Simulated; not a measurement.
**Property card for CaP₂Ru₂**

All numbers below come from DFT PBE, scalar-relativistic, plane waves, PAW.

Settings: cutoff 420 eV, Γ-centred mesh 12×12×12 on the computed 5-atom cell, Gaussian smearing of 0.10 eV; no spin polarisation.

The structure is relaxed at this level of theory with its symmetry kept. Whether it is the stable form of this composition wasn't checked.

```cif
data_structure
_symmetry_space_group_name_H-M 'I4/mmm'
_symmetry_Int_Tables_number 139
_cell_length_a 4.0700
_cell_length_b 4.0700
_cell_length_c 9.8606
_cell_angle_alpha 90.000
_cell_angle_beta 90.000
_cell_angle_gamma 90.000
_cell_volume 163.34
loop_
_atom_site_label
_atom_site_type_symbol
_atom_site_symmetry_multiplicity
_atom_site_Wyckoff_symbol
_atom_site_fract_x
_atom_site_fract_y
_atom_site_fract_z
_atom_site_occupancy
Ca1 Ca 2 a 0.00000 0.00000 0.00000 1
P1 P 4 e 0.50000 0.50000 0.13317 1
Ru1 Ru 4 d 0.00000 0.50000 0.25000 1
```

```json
{
  "Space group": "I4/mmm (No. 139)",
  "Volume per atom": "16.33 Å³",
  "Formation energy from the elements' standard states (uncorrected)": "-0.933 eV/atom",
  "Kohn–Sham band gap": "none (metal)",
  "Density of states at the Fermi level": "1.38 states/eV per cell",
  "Löwdin character within 0.5 eV of the Fermi level": "Ru 4d 50 %, P 3p 23 %, unprojected 16 %",
  "Bader charges (e)": "Ca (1 in the cell) 1.37, P (2 in the cell) -0.46, Ru (2 in the cell) -0.22"
}
```

Cost: 1 run of about 2.5 core-minutes, on Arm Neoverse V1 (shared hosts).